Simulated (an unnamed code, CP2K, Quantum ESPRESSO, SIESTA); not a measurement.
## ZrSeS: 4 runs at one level of theory

```
Zr Se S
1.0
     3.75002    0.00000    0.00000
    -1.87501    3.24762    0.00000
     0.00000    0.00000    6.23482
Zr Se S
1 1 1
Direct
  0.00000 0.00000 0.01251
  0.66667 0.33333 0.75338
  0.33333 0.66667 0.23411
```

The cell comes from a database or a generator and needn't be the stable form of this composition.

Alike in all runs: task band structure; functional LDA; k mesh 8 × 8 × 5; occupations fermi-dirac, width 0.05 eV; no spin polarisation; no spin-orbit coupling. LDA stands for any of its common fits. Pressure is positive in compression and, in plane waves, holds the error of the finite cutoff. Gaps are the smaller of the mesh's and the band path's.

```tsv
program and potentials	plane-wave cutoff (eV)	notes	band gap (eV)	pressure (GPa)	largest force (eV/Å)
CP2K, GTH_POTENTIALS Zr GTH-PADE-q12, Se GTH-PADE-q6, S GTH-PADE-q6; TZVP-MOLOPT-PBE-GTH basis	-	atomic basis; 8 valence electrons an atom on average	0.58	-4.49	0.304
unnamed code, all-electron LAPW, scalar-relativistic	-	-	0.58	-4.37	0.329
SIESTA, files PseudoDojo sr-lda-0.4.1-standard, DZP (energy shift 0.003 Ry; two zetas on semicore shells)	-	atomic basis; 11.33 valence electrons an atom on average	0.49	-3.16	0.266
Quantum ESPRESSO, GBRV 1.5 LDA	612	8 valence electrons an atom on average	0.58	-4.39	0.328
```

Force on atom 3 (S), eV/Å:

```csv
program and potentials,x,y,z
"CP2K, GTH_POTENTIALS Zr GTH-PADE-q12, Se GTH-PADE-q6, S GTH-PADE-q6; TZVP-MOLOPT-PBE-GTH basis",0.000,0.000,-0.304
"unnamed code, all-electron LAPW, scalar-relativistic",0.000,0.000,-0.329
"SIESTA, files PseudoDojo sr-lda-0.4.1-standard, DZP (energy shift 0.003 Ry; two zetas on semicore shells)",0.000,0.000,-0.121
"Quantum ESPRESSO, GBRV 1.5 LDA",0.000,0.000,-0.328
```

The band gap spans 0.49 (SIESTA, files PseudoDojo sr-lda-0.4.1-standard, DZP (energy shift 0.003 Ry; two zetas on semicore shells)) to 0.58 eV (unnamed code, all-electron LAPW, scalar-relativistic), with all-electron results at 0.58. The pressure spans -4.49 (CP2K, GTH_POTENTIALS Zr GTH-PADE-q12, Se GTH-PADE-q6, S GTH-PADE-q6; TZVP-MOLOPT-PBE-GTH basis) to -3.16 GPa (SIESTA, files PseudoDojo sr-lda-0.4.1-standard, DZP (energy shift 0.003 Ry; two zetas on semicore shells)), with all-electron results at -4.37. Spin-orbit coupling, left out here, moves the band edges of heavy atoms. The paths' points differ, which is worth about 0.01 eV. Rows in atomic bases carry the error of their basis and grid, which can be large.

Differences between rows come from potentials, basis sets and numerical settings, since the functional is the same but for its coding. Runs on potential files found faulty are left out.

Wall-clock times with 3 atoms in the input: LDA band structure in the unnamed code, 22 s on 2 threads, on Arm Neoverse V1 or Arm Neoverse V2. The hosts were shared, and the unnamed code was a development build. The version of Quantum ESPRESSO was 7.5.
